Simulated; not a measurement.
MnPd:

```
Pd Mn
1.0
     2.87700    0.00000    0.00000
     0.00000    2.87700    0.00000
     0.00000    0.00000    3.58500
Pd Mn
1 1
Direct
  0.50000 0.50000 0.50000
  0.00000 0.00000 0.00000
```

Base run:

| Property | Result |
| --- | --- |
| Program | unnamed code |
| Functional | PBEsol |
| Potentials or basis | all-electron LAPW, scalar-relativistic |
| Cutoff | 262 eV (chosen from the basis error) |
| Basis error allowed | 0.001 eV/atom |
| k mesh | 9 × 9 × 8 |
| Occupations | fermi-dirac, width 0.05 eV |
| Spin | collinear spin, ferromagnetic start |
| Starting moments | [0.0, 4.0] μB |

Its results: pressure -4.3 GPa; net moment 4.38 μB per cell; site moments Pd +0.35; Mn +3.97 μB.

Question: The run is repeated on the same cell with these changes: functional from PBEsol to LDA. What comes out?

Answer: Pressure -10.3 GPa; net moment 4.34 μB per cell; site moments Pd +0.37; Mn +3.90 μB.

LDA binds more tightly than PBEsol, so the same cell stands under less pressure.

Wall times with 2 atoms in the input: LDA band structure, 23 s; PBEsol band structure, 25 s. They ran on 2 threads of Intel Xeon Platinum 8488C (Sapphire Rapids). The times give a sense of scale, and aren't a controlled comparison. The hosts were shared, so the times are rough. The program was a development build.
